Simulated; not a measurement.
# Ta2C (P-3m1): further runs

Runs on Ta2C. Level: LDA. Tasks: single point, equation of state.

Everything below comes from runs of the program. Logs are shortened: lines on timing, memory, paths and dates and some standing lists are left out, and cuts for length are marked.

### 1 The crystal as given

Symmetry: P-3m1, No. 164, trigonal system. Conventional cell: a = 3.106 Å, b = 3.106 Å, c = 4.946 Å, α = 90.00°, β = 90.00°, γ = 120.00°. Ta (site symmetry 3m) has 3 C at 2.18 Å as nearest neighbours. Around C (site symmetry -3m) lie 6 Ta at 2.18 Å.

### 2 Single point, LDA, 12.95 Å³/atom (volume scaled by 0.94)

input.yaml reads:

```yaml
crystal:
  lattice:
    - [3.0424964951, 0.0, 0.0]
    - [-1.5212482475, 2.6348792556, 0.0]
    - [0.0, 0.0, 4.8454247282]
  atoms:
    - { symbol: Ta, position: [0.6666666667, 0.3333333333, 0.74799] }
    - { symbol: Ta, position: [0.3333333333, 0.6666666667, 0.25201] }
    - { symbol: C, position: [0.0, 0.0, 0.0] }
kpoints:
  mp_grid: { grid: [10, 10, 6] }
scf:
  occupations: { method: fermi_dirac, width: 0.05 }
hamiltonian:
  xc: lda
  pseudopotentials: { kind: all_electron, lapw: { basis_error: 0.002 } }
output:
  forces: true
  stress: true
  eigenvalues: true
```

Potentials or basis: all-electron LAPW, scalar-relativistic.

Launch:

```
dft run input.yaml --threads 2 --pin off --max-ram 8192MiB --backend cpu --events-out ev --progress --plain --runs-dir out
```

The log of the run:

```text
Warning: RAYON_NUM_THREADS=2 ignored (pool sized by the plan → 2); use --threads N
LAPW: plane waves up to 9.323 Å⁻¹, error target 2.0e-3 eV per atom; small_component_spin mean_spin; C in spheres of 0.870 Å, 6 of its electrons in bands, Dirac shells []; Ta in spheres of 1.270 Å, 43 of its electrons in bands, Dirac shells [] (how accurate: hamiltonian.pseudopotentials.lapw.basis_error, Limitations)
Engine: dft, aarch64-unknown-linux-gnu
Pseudopotentials: kind: all_electron
Pseudopotential: Ta, LAPW, valence charge 43, lapw/all_electron/scalar/gaussian/Ta, Koelling and Harmon's equation, gaussian nucleus
Pseudopotential: C, LAPW, valence charge 6, lapw/all_electron/scalar/gaussian/C, Koelling and Harmon's equation, gaussian nucleus
Functional definition: SPW92
  exchange = slater_x
  correlation = pw_c
Crystal: 3 atoms, lattice volume = 38.844 Å³
Basis set: ecut = 331.1602851886502 eV, 537 PW (Γ), exchange–correlation at level 2
Bands: 56, of which v1, the nominal top of the filled ones, is band 46 counted from 1 (45 counted from 0)
Symmetry: 12 space group operations
Space group: P-3m1 (ITA 164), of the structure as read, at distance tolerance 3.4e-5 Å
k-points: 72 of 600
Non-local potential: Ta, projectors of the file, none
Non-local potential: C, projectors of the file, none
Initial density: superposition of atomic densities (chi_scale 0.1, normalization cell, long waves kept (reshape's long-wave potential 0.04 eV rms))
Initial wavefunctions: plane waves of lowest kinetic energy (no species holds an atomic orbital)
Functional: x = slater, c = lda
iter 1 solved again at ethr=8.03e-3 eV; its pass at ethr=1.00e-1 eV (dr2=7.39e0 eV) is discarded
SCF iter   1: F=—  HF=-849672.598712 eV  |F-HF|=—  |Δ(HF+E_count)|=         —  Δρ=1.11e-1  dr2=7.39e0  ethr=8.03e-3  ⟨swp⟩=2.0  Hψ=24808  notcnv=0
preconditioner: auto → Kerker (q_TF=auto, 3.150 Å⁻¹)  [metal: Δε(μ)=0.060 eV  Ē_g=24.040 eV  σ=0.050 eV  W_gap=0.28  n_scr=22 (ndim 8)  ℏωp=43.8 eV  f_vac=0.000  D(μ)=1.28/eV (n_scr^D=8)]
SCF iter   2: F=—  HF=-849670.344965 eV  |F-HF|=—  |Δ(HF+E_count)|=    2.25e0  Δρ=3.53e-2  dr2=8.01e-1  ethr=8.03e-3  ⟨swp⟩=3.0  Hψ=12211  notcnv=0
SCF iter   3: F=—  HF=-849670.228319 eV  |F-HF|=—  |Δ(HF+E_count)|=         —  Δρ=2.43e-2  dr2=3.96e-1  ethr=8.70e-4  ⟨swp⟩=2.0  Hψ=12381  notcnv=0
the basis was enlarged: its passes take 336.1 KiB over the memory plan, 2 of 2 planned eigensolver slots
SCF iter   4: F=—  HF=-849670.176371 eV  |F-HF|=—  |Δ(HF+E_count)|=   5.19e-2  Δρ=1.02e-2  dr2=7.70e-2  ethr=4.30e-4  ⟨swp⟩=2.3  Hψ=11951  notcnv=0
iter 5 solved again at ethr=4.22e-6 eV; its pass at ethr=8.37e-5 eV (dr2=3.88e-3 eV) is discarded
SCF iter   5: F=—  HF=-849670.141145 eV  |F-HF|=—  |Δ(HF+E_count)|=   3.52e-2  Δρ=3.12e-3  dr2=3.88e-3  ethr=4.22e-6  ⟨swp⟩=2.0  Hψ=20777  notcnv=0
SCF iter   6: F=—  HF=-849670.140708 eV  |F-HF|=—  |Δ(HF+E_count)|=   4.37e-4  Δρ=1.13e-3  dr2=7.15e-4  ethr=4.22e-6  ⟨swp⟩=2.0  Hψ=11760  notcnv=0
SCF iter   7: F=—  HF=-849670.140617 eV  |F-HF|=—  |Δ(HF+E_count)|=   9.01e-5  Δρ=3.07e-4  dr2=5.06e-5  ethr=7.77e-7  ⟨swp⟩=2.0  Hψ=11760  notcnv=0
SCF iter   8: F=—  HF=-849670.140596 eV  |F-HF|=—  |Δ(HF+E_count)|=   2.10e-5  Δρ=7.53e-5  dr2=2.08e-6  ethr=5.50e-8  ⟨swp⟩=3.0  Hψ=12067  notcnv=0
SCF iter   9: F=—  HF=-849670.140596 eV  |F-HF|=—  |Δ(HF+E_count)|=   7.77e-7  Δρ=3.77e-5  dr2=5.52e-7  ethr=2.26e-9  ⟨swp⟩=2.0  Hψ=11760  notcnv=0
SCF iter  10: F=—  HF=-849670.140596 eV  |F-HF|=—  |Δ(HF+E_count)|=   7.28e-8  Δρ=1.82e-5  dr2=1.34e-7  ethr=6.00e-10  ⟨swp⟩=3.0  Hψ=12122  notcnv=0
SCF iter  11: F=-849670.140596 eV  HF=-849670.140596 eV  |F-HF|=6.98e-9  |Δ(HF+E_count)|=   4.16e-8  Δρ=4.26e-6  dr2=8.32e-9  ethr=1.45e-10  ⟨swp⟩=2.5  Hψ=11799  notcnv=0
SCF 1 converged in 11 iterations: F = -849670.140596 eV  dr2 = 8.32e-9
SCF converged after 11 iterations
Free energy (F): -849670.140596 eV
Harris-Foulkes:  -849670.140596 eV  (|F-HF|=6.98e-9)
Internal energy: -849670.133851 eV  (E = F + TS)
E sigma→0 (E₀):  -849670.137223 eV
Entropy (-TS):   -0.006744 eV (-2.248 meV/atom)
Fermi energy:    25.183941 eV
--- Per-component energies (eV) ---
  E_band       = -8541.310691
  E_kinetic    = 948096.174852
  E_xc         = -16886.062676
  E_electrostatic = -1780880.246027  (all electrons and nuclei)
  E_smearing   = -0.006744  (= −TS)
  E_closure    = 0.000000  (closes the sum)
  E_atoms      = -849636.508324  (free atoms, spherical and without spin; not in F)
  Σ components = -849670.140596   (vs F -849670.140596, Δ=0.00e0)
  Basis errors (estimates in eV, not in F): energy 7.4e-4 per atom: plane waves 7.0e-4 (3.9e-4 summed), levels above the bands 7.4e-113, relativity 1.7e-8, radial functions 4.5e-5, core shells 5.6e-7; eigenvalues (radial functions only) 1.3e-5; not estimated: angular momenta, meshes, grids; target (lapw.basis_error) 2.0e-3; muffin-tin radii C 0.870 Å, Ta 1.270 Å
--- Forces (eV/Å), atoms counted from 1 ---
  atom   1  Ta    -0.00000000    -0.00000000    -0.44529294
  atom   2  Ta     0.00000000     0.00000000     0.44529294
  atom   3  C      0.00000000     0.00000000     0.00000000
  max |Σ_I F_I| component: 1.85e-17 eV/Å
--- Stress (GPa, compression-positive) ---
       10.484552      -0.000000       0.000000
        0.000000      10.484552      -0.000000
        0.000000      -0.000000       9.932182
  P = ⅓ Tr σ = 10.3004 GPa (103.004 kbar)
--- Band table (eV; the first three rows and the last of 72) ---
  k-point 0: bands = ["-368.7648", "-368.7648", "-368.7648", "-368.7648", "-368.7526", "-368.7526", "-237.2815", "-190.8527", "-190.8527", "-190.8527", "-190.8527", "-190.8358", "-190.8358", "-190.8358", "-190.8358", "-190.8352", "-190.8352", "-42.4048", "-42.3144", "-9.5620", "-8.6945", "-8.6945", "-8.5588", "-8.5588", "-8.4750", "5.8018", "5.8097", "5.8246", "5.8268", "5.8268", "5.8441", "5.8441", "5.8516", "5.8516", "5.8588", "5.8710", "5.8737", "5.8776", "5.8776", "12.1207", "18.0788", "21.3958", "21.3958", "22.4292", "25.1278", "25.6973", "25.6973", "26.3707", "26.3707", "27.6987", "27.6987", "28.2203", "33.1111", "34.4563", "34.4563", "36.4460"]
  k-point 1: bands = ["-368.7648", "-368.7648", "-368.7648", "-368.7648", "-368.7526", "-368.7526", "-237.2815", "-190.8527", "-190.8527", "-190.8527", "-190.8527", "-190.8358", "-190.8358", "-190.8358", "-190.8358", "-190.8352", "-190.8352", "-42.3987", "-42.3205", "-9.4950", "-8.6855", "-8.6855", "-8.5679", "-8.5679", "-8.5530", "5.8006", "5.8084", "5.8237", "5.8237", "5.8283", "5.8401", "5.8401", "5.8572", "5.8572", "5.8573", "5.8712", "5.8735", "5.8794", "5.8794", "12.2537", "17.9112", "21.3230", "21.3230", "22.5339", "24.8168", "25.4262", "25.4262", "26.6919", "26.6919", "28.1309", "28.1309", "28.6492", "32.2984", "33.7295", "33.7295", "37.3926"]
  k-point 2: bands = ["-368.7648", "-368.7648", "-368.7648", "-368.7648", "-368.7526", "-368.7526", "-237.2815", "-190.8527", "-190.8527", "-190.8527", "-190.8527", "-190.8358", "-190.8358", "-190.8358", "-190.8358", "-190.8352", "-190.8352", "-42.3823", "-42.3371", "-9.3097", "-8.7602", "-8.6611", "-8.6611", "-8.5926", "-8.5926", "5.7994", "5.8054", "5.8204", "5.8204", "5.8323", "5.8323", "5.8365", "5.8528", "5.8679", "5.8679", "5.8717", "5.8730", "5.8807", "5.8807", "12.5453", "17.5420", "21.1920", "21.1920", "22.8761", "24.1876", "25.0147", "25.0147", "27.5856", "27.5856", "28.7723", "28.7723", "29.4006", "31.3021", "32.3010", "32.3010", "37.0545"]
  k-point 71: bands = ["-368.7648", "-368.7648", "-368.7648", "-368.7648", "-368.7526", "-368.7526", "-237.2815", "-190.8527", "-190.8527", "-190.8527", "-190.8527", "-190.8358", "-190.8358", "-190.8358", "-190.8358", "-190.8352", "-190.8352", "-42.3055", "-42.3054", "-9.3651", "-9.3487", "-9.1454", "-9.1028", "-8.6649", "-8.6631", "5.8222", "5.8224", "5.8311", "5.8421", "5.8438", "5.8479", "5.8479", "5.8491", "5.8501", "5.8505", "5.8538", "5.8544", "5.8677", "5.8705", "14.1700", "19.1438", "19.4204", "20.9157", "23.6291", "24.0222", "24.1145", "26.2367", "27.2752", "28.5670", "30.2539", "30.9990", "32.6902", "33.4159", "33.9066", "34.6019", "37.8427"]
```

It took 27 s on 2 threads of Arm Neoverse V2, shared host; peak memory 0.57 GiB.

What came out:

```yaml
Free_energy: -849670.1406 eV
Pressure: 10.3 GPa
Largest_force: 0.445 eV/Å
Band_gap_on_the_k_mesh: none (metal or under the smearing width)
```

### 3 Single point, LDA, 13.22 Å³/atom (volume scaled by 0.96)

Changes to input.yaml since step 2:

```diff
@@ -2,5 +2,5 @@
   lattice:
-    - [3.0424964951, 0.0, 0.0]
-    - [-1.5212482475, 2.6348792556, 0.0]
-    - [0.0, 0.0, 4.8454247282]
+    - [3.0639232327, 0.0, 0.0]
+    - [-1.5319616163, 2.6534353547, 0.0]
+    - [0.0, 0.0, 4.8795485618]
   atoms:
```

Potentials or basis: all-electron LAPW, scalar-relativistic.

Launch:

```
dft run input.yaml --threads 2 --pin off --max-ram 8192MiB --backend cpu --events-out ev --progress --plain --runs-dir out
```

Run time: 27 s. Hardware: 2 threads of Arm Neoverse V2, shared host; peak memory 0.56 GiB.

The run converged. Its results:

- Free energy: -849670.1756 eV
- Pressure: 3.4 GPa
- Largest force: 0.234 eV/Å
- Band gap on the k mesh: none (metal or under the smearing width)

### 4 Single point, LDA, 13.50 Å³/atom (volume scaled by 0.98)

Changes to input.yaml since step 3:

```diff
@@ -2,5 +2,5 @@
   lattice:
-    - [3.0639232327, 0.0, 0.0]
-    - [-1.5319616163, 2.6534353547, 0.0]
-    - [0.0, 0.0, 4.8795485618]
+    - [3.0850544055, 0.0, 0.0]
+    - [-1.5425272027, 2.6717354872, 0.0]
+    - [0.0, 0.0, 4.9132016843]
   atoms:
```

Launch:

```
dft run input.yaml --threads 2 --pin off --max-ram 8192MiB --backend cpu --events-out ev --progress --plain --runs-dir out
```

It took 27 s on 2 threads of Arm Neoverse V2, shared host; peak memory 0.56 GiB.

It converged, with:

| Quantity | Value |
| --- | --- |
| Free energy | -849670.1769 eV |
| Pressure | -2.8 GPa |
| Largest force | 0.040 eV/Å |
| Band gap on the k mesh | none (metal or under the smearing width) |

### 5 Single point, LDA, 13.77 Å³/atom

Changes to input.yaml since step 4:

```diff
@@ -2,5 +2,5 @@
   lattice:
-    - [3.0850544055, 0.0, 0.0]
-    - [-1.5425272027, 2.6717354872, 0.0]
-    - [0.0, 0.0, 4.9132016843]
+    - [3.1059, 0.0, 0.0]
+    - [-1.55295, 2.6897883016, 0.0]
+    - [0.0, 0.0, 4.9464]
   atoms:
```

Launch:

```
dft run input.yaml --threads 2 --pin off --max-ram 8192MiB --backend cpu --events-out ev --progress --plain --runs-dir out
```

It took 25 s on 2 threads of Arm Neoverse V2, shared host; peak memory 0.54 GiB.

The run converged. Its results:

| Item | Value |
| --- | --- |
| Free energy | -849670.1479 eV |
| Pressure | -8.4 GPa |
| Largest force | 0.138 eV/Å |
| Band gap on the k mesh | none (metal or under the smearing width) |

### 6 Single point, LDA, 14.05 Å³/atom (volume scaled by 1.02)

Changes to input.yaml since step 5:

```diff
@@ -2,5 +2,5 @@
   lattice:
-    - [3.1059, 0.0, 0.0]
-    - [-1.55295, 2.6897883016, 0.0]
-    - [0.0, 0.0, 4.9464]
+    - [3.1264694736, 0.0, 0.0]
+    - [-1.5632347368, 2.7076019883, 0.0]
+    - [0.0, 0.0, 4.9791585706]
   atoms:
```

Potentials or basis: all-electron LAPW, scalar-relativistic.

Launch:

```
dft run input.yaml --threads 2 --pin off --max-ram 8192MiB --backend cpu --events-out ev --progress --plain --runs-dir out
```

Wall time 25 s (2 threads of Arm Neoverse V2, shared host); peak memory 0.54 GiB.

Results (log left out):

- Free energy: -849670.0914 eV
- Pressure: -13.4 GPa
- Largest force: 0.303 eV/Å
- Band gap on the k mesh: none (metal or under the smearing width)

### 7 Single point, LDA, 14.33 Å³/atom (volume scaled by 1.04)

Changes to input.yaml since step 6:

```diff
@@ -2,5 +2,5 @@
   lattice:
-    - [3.1264694736, 0.0, 0.0]
-    - [-1.5632347368, 2.7076019883, 0.0]
-    - [0.0, 0.0, 4.9791585706]
+    - [3.1467717923, 0.0, 0.0]
+    - [-1.5733858962, 2.7251843121, 0.0]
+    - [0.0, 0.0, 5.0114916751]
   atoms:
```

Launch:

```
dft run input.yaml --threads 2 --pin off --max-ram 8192MiB --backend cpu --events-out ev --progress --plain --runs-dir out
```

Run time: 26 s. Hardware: 2 threads of Arm Neoverse V2, shared host; peak memory 0.54 GiB.

The run converged. Its results:

| Property | Result |
| --- | --- |
| Free energy | -849670.0103 eV |
| Pressure | -17.9 GPa |
| Largest force | 0.455 eV/Å |
| Band gap on the k mesh | none (metal or under the smearing width) |

### 8 Single point, LDA, 14.60 Å³/atom (volume scaled by 1.06)

Changes to input.yaml since step 7:

```diff
@@ -2,5 +2,5 @@
   lattice:
-    - [3.1467717923, 0.0, 0.0]
-    - [-1.5733858962, 2.7251843121, 0.0]
-    - [0.0, 0.0, 5.0114916751]
+    - [3.1668154652, 0.0, 0.0]
+    - [-1.5834077326, 2.7425426419, 0.0]
+    - [0.0, 0.0, 5.0434128648]
   atoms:
```

Launch:

```
dft run input.yaml --threads 2 --pin off --max-ram 8192MiB --backend cpu --events-out ev --progress --plain --runs-dir out
```

It took 25 s on 2 threads of Arm Neoverse V2, shared host; peak memory 0.54 GiB.

Results (log left out):

| Item | Value |
| --- | --- |
| Free energy | -849669.9071 eV |
| Pressure | -22.0 GPa |
| Largest force | 0.596 eV/Å |
| Band gap on the k mesh | none (metal or under the smearing width) |

### 9 Equation of state, LDA

Potentials or basis: all-electron LAPW, scalar-relativistic.

This step only gathers the single runs of the series.

Results:

```yaml
Equilibrium_volume: 13.37 Å³/atom
Bulk_modulus_at_fixed_shape_and_positions: 300 GPa
Pressure_derivative_of_the_bulk_modulus: 4.1
```

Energy against volume, from the lowest point:
| volume (Å³/atom) | energy (meV/atom) |
| --- | --- |
| 12.948 | 12.09 |
| 13.223 | 0.42 |
| 13.499 | 0.00 |
| 13.774 | 9.65 |
| 14.050 | 28.48 |
| 14.325 | 55.51 |
| 14.601 | 89.92 |

Caveat: the cell was scaled at fixed shape and fractional positions, which overstates the stiffness of a crystal with free parameters, most of all of layers and chains. The run has no spin-orbit coupling, so splittings on Ta are missing.
